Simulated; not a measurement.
Straining CaHg2

Computed with DFT PBEsol, scalar-relativistic, plane waves, PAW. Run with 420 eV cutoff, 12×12×12 k-mesh, Gaussian smearing of 0.10 eV, no spin polarisation.

Reference structure (relaxed):

```
CELL_PARAMETERS angstrom
4.90204 0.00000 0.00000
-2.45102 4.24529 0.00000
0.00000 0.00000 3.50343
ATOMIC_POSITIONS crystal
Ca 0.00000 0.00000 0.00000
Hg 0.33333 0.66667 0.50000
Hg 0.66667 0.33333 0.50000
```

Deformation: uniaxial strain along c, with the lengths of a and b and the atoms relaxed and the angles held, all within the symmetry that the strain leaves. Energies are extrapolated to zero smearing.

Spin–orbit coupling is left out, which can shift energies with elements as heavy as these.

```csv
strain (%),ΔE (meV/atom),a (Å),b (Å),c (Å)
-3.0,4.2,4.919,4.919,3.398
-2.0,1.8,4.913,4.913,3.433
-1.0,0.4,4.908,4.908,3.468
+0.0,0.0,4.902,4.902,3.503
+1.0,0.4,4.897,4.897,3.538
+2.0,1.6,4.892,4.892,3.574
```

Task: What stiffness (1/V) d²E/dε² at zero strain does a cubic fit over all points give?

Result: A cubic fit gives (1/V) d²E/dε² = 57 GPa at zero strain (Young's modulus along this axis, angles held).

Task: How does the free axis a answer a small strain?

Result: Between the innermost points its strain is -0.11 times the applied one.

Wall time of the runs with 3 atoms in the input, where recorded: PBEsol single point, 15 s; PBEsol cell relaxation (5 runs), 1.7 to 2.2 min each. They ran on one thread (processor not recorded). The times give a sense of scale, and aren't a controlled comparison. The program was a development build.
